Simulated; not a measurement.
The system is CdSe (Cadmoselite).

```
Cd Se
1.0
     4.30000    0.00000    0.00000
    -2.15000    3.72391    0.00000
     0.00000    0.00000    7.02000
Cd Se
2 2
Direct
  0.66667 0.33333 0.50000
  0.33333 0.66667 0.00000
  0.66667 0.33333 0.88500
  0.33333 0.66667 0.38500
```

Base run:

* Program: an electronic-structure code
* Functional: LDA
* Potentials or basis: all-electron LAPW, scalar-relativistic
* Cutoff: 257 eV (chosen from the basis error)
* Basis error allowed: 0.002 eV/atom
* k mesh: 7 × 7 × 4
* Occupations: fermi-dirac, width 0.05 eV
* Spin: no spin polarisation

Its results: band gap on the k mesh 0.43 eV, direct; pressure -1.8 GPa; largest force 0.254 eV/Å.

The run is repeated on the same cell with these changes: functional from LDA to r2SCAN. What comes out?

Band gap on the k mesh 1.20 eV, direct; pressure 1.6 GPa; largest force 0.278 eV/Å.

r2SCAN gives the wider gap, since meta-GGAs in the generalised Kohn-Sham scheme recover part of the derivative discontinuity.

Wall-clock times with 4 atoms in the input: LDA band structure, 50 s; r2SCAN band structure, 58 s. They ran on 2 threads of Arm Neoverse V2. The times give a sense of scale, and aren't a controlled comparison. The hosts were shared, so the times are rough. The program was a development build.
